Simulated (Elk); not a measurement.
# KI (Fm-3m) in Elk: a series of runs

Aim: see how the results for KI move with the level of theory and the settings. Levels: PBE, LDA. Tasks: band structure.

Everything below comes from runs of Elk 11.2.3 (patched build). Logs are shortened: lines on timing, memory, paths and dates and some standing lists are left out, and cuts for length are marked.

**What was measured.**

A printed reference work, monograph reports, for a bulk crystal of KI: band gap 6.32 eV.

The results are compared with them further down.

## (1) Starting point

It takes space group Fm-3m (No. 225, cubic). The conventional cell has a = 7.066 Å, b = 7.066 Å, c = 7.066 Å, α = 90.00°, β = 90.00°, γ = 90.00°. I (site symmetry m-3m) has 6 K at 3.53 Å as nearest neighbours. Around K (site symmetry m-3m) lie 6 I at 3.53 Å.

## (2) Band structure, PBE

elk.in

```
tasks
  0
  21

xctype
  20

rgkmax
  8.0

gmaxvr
  14.0

lmaxapw
  9

lmaxo
  8

nrmtscf
  1.5

nempty
  8

epspot
  1e-06

epsengy
  1e-05

maxscl
  120

stype
  3

swidth
  0.001837466

tforce
  .true.

plot1d
  10 80
  0.0 0.0 0.0
  0.5 0.0 0.5
  0.5 0.25 0.75
  0.375 0.375 0.75
  0.0 0.0 0.0
  0.5 0.5 0.5
  0.625 0.25 0.625
  0.5 0.25 0.75
  0.5 0.5 0.5
  0.375 0.375 0.75

sppath
  './'

avec
  0.00000000000 6.67597720992 6.67597720992
  6.67597720992 0.00000000000 6.67597720992
  6.67597720992 6.67597720992 0.00000000000

atoms
  2
  'I.in'
  1
  0.5000000000 0.5000000000 0.5000000000   0.000 0.000 0.000
  'K.in'
  1
  0.0000000000 0.0000000000 0.0000000000   0.000 0.000 0.000

ngridk
  7 7 7
```

I.in

```
 'I'                                        : spsymb
 'iodine'                                   : spname
  -53.0000                                  : spzn
   231332.6972                              : spmass
  0.274721E-06    2.6000    38.8784    600    : rminsp, rmt, rmaxsp, nrmt
  17                                        : nstsp
   1   0   1   2.00000  T                   : nsp, lsp, ksp, occsp, spcore
   2   0   1   2.00000  T
   2   1   1   2.00000  T
   2   1   2   4.00000  T
   3   0   1   2.00000  T
   3   1   1   2.00000  T
   3   1   2   4.00000  T
   3   2   2   4.00000  T
   3   2   3   6.00000  T
   4   0   1   2.00000  T
   4   1   1   2.00000  T
   4   1   2   4.00000  T
   4   2   2   4.00000  F
   4   2   3   6.00000  F
   5   0   1   2.00000  F
   5   1   1   2.00000  F
   5   1   2   3.00000  F
   1                                        : apword
    0.1500   0  F                           : apwe0, apwdm, apwve
   0                                        : nlx
   5                                        : nlorb
   0   2                                    : lorbl, lorbord
    0.1500   0  F                           : lorbe0, lorbdm, lorbve
    0.1500   1  F
   1   2                                    : lorbl, lorbord
    0.1500   0  F                           : lorbe0, lorbdm, lorbve
    0.1500   1  F
   2   2                                    : lorbl, lorbord
    0.1500   0  F                           : lorbe0, lorbdm, lorbve
    0.1500   1  F
   2   2                                    : lorbl, lorbord
    0.1500   0  F                           : lorbe0, lorbdm, lorbve
   -1.8184   0  T
   0   2                                    : lorbl, lorbord
    0.1500   0  F                           : lorbe0, lorbdm, lorbve
   -0.6456   0  T
```

K.in

```
 'K'                                        : spsymb
 'potassium'                                : spname
  -19.0000                                  : spzn
   71271.84090                              : spmass
  0.458831E-06    2.4000    60.4167    500    : rminsp, rmt, rmaxsp, nrmt
   8                                        : nstsp
   1   0   1   2.00000  T                   : nsp, lsp, ksp, occsp, spcore
   2   0   1   2.00000  T
   2   1   1   2.00000  T
   2   1   2   4.00000  T
   3   0   1   2.00000  F
   3   1   1   2.00000  F
   3   1   2   4.00000  F
   4   0   1   1.00000  F
   1                                        : apword
    0.1500   0  F                           : apwe0, apwdm, apwve
   0                                        : nlx
  5    : nlorb
   0   2                                    : lorbl, lorbord
    0.1500   0  F                           : lorbe0, lorbdm, lorbve
    0.1500   1  F
   1   2                                    : lorbl, lorbord
    0.1500   0  F                           : lorbe0, lorbdm, lorbve
    0.1500   1  F
   0   2                                    : lorbl, lorbord
    0.1500   0  F                           : lorbe0, lorbdm, lorbve
   -1.2928   0  T
   1   2                                    : lorbl, lorbord
    0.1500   0  F                           : lorbe0, lorbdm, lorbve
   -0.6889   0  T
   2   2
    0.3000   0  F
    0.3000   1  F
```

Potentials or basis: APW+lo.

Launch:

```
$ OMP_NUM_THREADS=2 elk
```

INFO.OUT:

```text
┌─────────────────────────┐
│ Elk code version 11.2.3 │
└─────────────────────────┘

All units are atomic (Hartree, Bohr, etc.)

┌─────────────────────────────────────────────────┐
│ Ground-state run starting from atomic densities │
└─────────────────────────────────────────────────┘

Lattice vectors :
   0.000000000       6.675977210       6.675977210
   6.675977210       0.000000000       6.675977210
   6.675977210       6.675977210       0.000000000

Reciprocal lattice vectors :
 -0.4705816924      0.4705816924      0.4705816924
  0.4705816924     -0.4705816924      0.4705816924
  0.4705816924      0.4705816924     -0.4705816924

Unit cell volume      :    595.0788732
Brillouin zone volume :   0.4168358593

Muffin-tin inner radius fraction :   0.1000000000E-01

Nuclei treated as point charges

Species : 1 (I)
 parameters loaded from : I.in
 name : iodine
 nuclear charge    :   -53.00000000
 electronic charge :    53.00000000
 atomic mass :    231332.6972
 muffin-tin radius :    2.600000000
 number of radial points in muffin-tin :    897
 inner part over the whole radius :   0.9918220294E-02
 number on inner part of muffin-tin    :    646
 approximate nuclear radius :   0.9002358621E-04
 number of mesh points to nuclear radius :    338
 atomic positions (lattice), magnetic fields (Cartesian) :
  1 :   0.00000000  0.00000000  0.00000000    0.00000000  0.00000000  0.00000000

Species : 2 (K)
 parameters loaded from : K.in
 name : potassium
 nuclear charge    :   -19.00000000
 electronic charge :    19.00000000
 atomic mass :    71271.84090
 muffin-tin radius :    2.400000000
 number of radial points in muffin-tin :    749
 inner part over the whole radius :   0.9995722189E-02
 number on inner part of muffin-tin    :    532
 approximate nuclear radius :   0.6514746337E-04
 number of mesh points to nuclear radius :    254
 atomic positions (lattice), magnetic fields (Cartesian) :
  1 :   0.50000000  0.50000000  0.50000000    0.00000000  0.00000000  0.00000000

Total number of atoms per unit cell :    2
Total muffin-tin volume :    131.5280124
 ratio of muffin-tin to unit cell volume :   0.2210261838

Spin treatment :
 spin-unpolarised

Number of Bravais lattice symmetries :   48
Number of crystal symmetries         :   48
Crystal has inversion symmetry
Real symmetric eigensolver will be used

k-point grid :      7     7     7
k-point offset :    0.000000000       0.000000000       0.000000000
k-point set is reduced with full crystal symmetry group
Total number of k-points :       20

Muffin-tin radius times maximum |G+k| :    8.000000000
 using average radius
Maximum |G+k| for APW functions       :    3.200000000
Maximum (1/2)|G+k|²                   :    5.120000000
Maximum |G| for potential and density :    14.00000000
Constant for pseudocharge density :    9
 order of it for each species :   16  16
 order of it for pair densities of each species (exact exchange by exxq0 0: 18) :   14  12
Radial integration step length :    1

G-vector grid sizes :     45    45    45
Number of G-vectors :    27581

Maximum angular momentum used for
 APW functions            :    9
 outer part of muffin-tin :    8
 inner part of muffin-tin :    2

Total nuclear charge    :   -72.00000000
Total core charge       :    46.00000000
Total valence charge    :    26.00000000
Total excess charge     :    0.000000000
Total electronic charge :    72.00000000

Effective Wigner radius, rₛ :    1.254251056

Number of empty states         :     16
Total number of valence states :     30
Total number of core states    :     46

Third-order local-orbitals added for an l without core states : T
Total number of local-orbitals :     33

Exchange-correlation functional :     20     0     0
 Perdew-Burke-Ernzerhof, Phys. Rev. Lett. 77, 3865 (1996)
 gradient requirement :    1
 generalised gradient approximation (GGA)

Smearing type :    3
[... 16 lines left out ...]

Energies :
 Fermi                       :    -0.53985838281868E-01
 sum of occupied eigenvalues :     -4697.1552596802
 electron kinetic            :      8151.8973762613
 core electron kinetic       :      7927.5826821582
 Coulomb                     :     -15658.457448759
 Coulomb potential           :     -12561.554441612
 nuclear-nuclear             :     -626.45266299339
 electron-nuclear            :     -17510.238078630
 Madelung                    :     -9377.6802279532
 xc potential                :     -287.49819432906
 exchange                    :     -211.54085416679
 correlation                 :     -3.6136260410887
 electron entropic           :    -0.42416977005684E-11
 total energy                :     -7721.7145527060

Density of states at Fermi energy :   0.5441891059E-07
 (states/Hartree/unit cell)

Estimated indirect band gap :   0.1503394975
 from k-point 1 to k-point 1
Estimated direct band gap   :   0.1503394975
 at k-point 1

Charges :
 core                        :    46.00000000
 valence                     :    26.00000000
 interstitial                :    3.421519243
 muffin-tins (core leakage)
  species : 1 (I)
   atom 1                    :    51.02551383     (  0.2002062674E-03)
  species : 2 (K)
   atom 1                    :    17.55296693     ( -0.6301772491E-06)
 total in muffin-tins        :    68.57848076
 total calculated charge     :    71.99980023
 total charge                :    72.00000000
 error                       :   0.1997703322E-03

┌─────────────────┐
│ Loop number : 2 │
└─────────────────┘

Energies :
 Fermi                       :    -0.53080346148909E-01
 sum of occupied eigenvalues :     -4697.0899496933
 electron kinetic            :      8149.3052629922
 core electron kinetic       :      7925.7518375538
 Coulomb                     :     -15658.451533262
 Coulomb potential           :     -12561.553668985
 nuclear-nuclear             :     -626.45266299339
 electron-nuclear            :     -17510.225346005
 Madelung                    :     -9377.6746987695
 xc potential                :     -284.84154370053
 exchange                    :     -211.54080093139
 correlation                 :     -3.6136287432456
 electron entropic           :    -0.42415587023343E-11
 total energy                :     -7724.3006999445

Density of states at Fermi energy :   0.5442052617E-07
 (states/Hartree/unit cell)

Estimated indirect band gap :   0.1502706347
 from k-point 1 to k-point 1
Estimated direct band gap   :   0.1502706347
 at k-point 1

Charges :
 core                        :    46.00000000
 valence                     :    26.00000000
 interstitial                :    3.421702088
 muffin-tins (core leakage)
  species : 1 (I)
   atom 1                    :    51.02492781     (  0.2002129694E-03)
  species : 2 (K)
   atom 1                    :    17.55337010     ( -0.6301771478E-06)
 total in muffin-tins        :    68.57829791
 total calculated charge     :    71.99980022
 total charge                :    72.00000000
 error                       :   0.1997783274E-03

RMS change in Kohn-Sham potential (target) :   0.2195748340     (  0.1000000000E-05)
Absolute change in total energy (target)   :    2.586147238     (  0.1000000000E-04)

[... 13 loops left out; their totals and residuals stand in TOTENERGY.OUT and RMSDVS.OUT ...]

┌──────────────────┐
│ Loop number : 16 │
└──────────────────┘

Energies :
 Fermi                       :     0.47403485580372E-01
 sum of occupied eigenvalues :     -4689.8399456749
 electron kinetic            :      8151.7979217898
 core electron kinetic       :      7927.0019175528
 Coulomb                     :     -15657.949647720
 Coulomb potential           :     -12561.154508863
 nuclear-nuclear             :     -626.45266299339
 electron-nuclear            :     -17509.425797685
 Madelung                    :     -9377.3723932884
 xc potential                :     -280.48335860122
 exchange                    :     -211.53871148534
 correlation                 :     -3.6139909811278
 electron entropic           :    -0.42246123680999E-11
 total energy                :     -7721.3044283968

Density of states at Fermi energy :   0.5442175380E-07
 (states/Hartree/unit cell)

Estimated indirect band gap :   0.1462590445
 from k-point 1 to k-point 1
Estimated direct band gap   :   0.1462590445
 at k-point 1

Charges :
 core                        :    46.00000000
 valence                     :    26.00000000
 interstitial                :    3.423273094
 muffin-tins (core leakage)
  species : 1 (I)
   atom 1                    :    50.99270186     (  0.1997383116E-03)
  species : 2 (K)
   atom 1                    :    17.58402505     ( -0.6291280990E-06)
 total in muffin-tins        :    68.57672691
 total calculated charge     :    71.99980052
 total charge                :    72.00000000
 error                       :   0.1994835159E-03

RMS change in Kohn-Sham potential (target) :   0.4996664984E-08 (  0.1000000000E-05)
Absolute change in total energy (target)   :   0.2885809408E-05 (  0.1000000000E-04)

Convergence targets achieved

┌──────────────────┐
│ Loop number : 17 │
└──────────────────┘

Energies :
 Fermi                       :     0.47403486998954E-01
 sum of occupied eigenvalues :     -4689.8399455770
 electron kinetic            :      8151.7979218686
 core electron kinetic       :      7927.0019176010
 Coulomb                     :     -15657.949647756
 Coulomb potential           :     -12561.154508884
 nuclear-nuclear             :     -626.45266299339
 electron-nuclear            :     -17509.425797726
 Madelung                    :     -9377.3723933136
 xc potential                :     -280.48335856147
 exchange                    :     -211.53871148577
 correlation                 :     -3.6139909811417
 electron entropic           :    -0.42246109526804E-11
 total energy                :     -7721.3044283540

Density of states at Fermi energy :   0.5442175481E-07
 (states/Hartree/unit cell)

Estimated indirect band gap :   0.1462590430
 from k-point 1 to k-point 1
Estimated direct band gap   :   0.1462590430
 at k-point 1

Charges :
 core                        :    46.00000000
 valence                     :    26.00000000
 interstitial                :    3.423273095
 muffin-tins (core leakage)
  species : 1 (I)
   atom 1                    :    50.99270186     (  0.1997383112E-03)
  species : 2 (K)
   atom 1                    :    17.58402505     ( -0.6291286194E-06)
 total in muffin-tins        :    68.57672691
 total calculated charge     :    71.99980052
 total charge                :    72.00000000
 error                       :   0.1994835149E-03

┌──────────────────────────────┐
│ Self-consistent loop stopped │
└──────────────────────────────┘

Warning : core states of species 1 leak from the muffin-tin :   0.1997383112E-03

Wrote STATE.OUT

Warning : forces can be off the total's slope at a low rgkmax or by a GGA

Forces :
 species :    1 (I)
  atom :    1
   Hellmann-Feynman          :    -0.00000000   -0.00000000    0.00000000
   IBS                       :     0.00000000    0.00000000   -0.00000000
   total force               :    -0.00000000   -0.00000000   -0.00000000
   total magnitude           :     0.00000000
 species :    2 (K)
  atom :    1
   Hellmann-Feynman          :     0.00000000   -0.00000000   -0.00000000
   IBS                       :    -0.00000000    0.00000000    0.00000000
   total force               :     0.00000000    0.00000000    0.00000000
   total magnitude           :     0.00000000
```

It took 18 s on 2 threads of Arm Neoverse V1, shared host; peak memory 0.13 GiB.

Results:

| Item | Value |
| --- | --- |
| Free energy | -210107.3971 eV |
| Band gap on the k mesh | 3.98 eV, direct |
| Band gap along the path | 3.98 eV, direct |

Levels at the corners of the path, in eV from the valence-band top:
```tsv
point	band 11	band 12	band 13	band 14	band 15	band 16
Γ	0.00	0.00	0.00	3.98	6.52	6.52
X	-0.99	-0.36	-0.36	4.95	5.79	8.12
W	-0.72	-0.72	-0.60	6.48	6.48	6.66
K	-0.85	-0.75	-0.38	5.63	6.65	7.63
Γ	0.00	0.00	0.00	3.98	6.52	6.52
L	-1.31	-0.34	-0.34	5.54	7.72	8.17
U	-0.85	-0.75	-0.38	5.63	6.65	7.63
W	-0.72	-0.72	-0.60	6.48	6.48	6.66
L	-1.31	-0.34	-0.34	5.54	7.72	8.17
K	-0.85	-0.75	-0.38	5.63	6.65	7.63
```

Caveat: spin-orbit coupling is left out, which moves the levels of the heavy elements; some core charge leaks from the spheres.

[end of part 1 of 2]
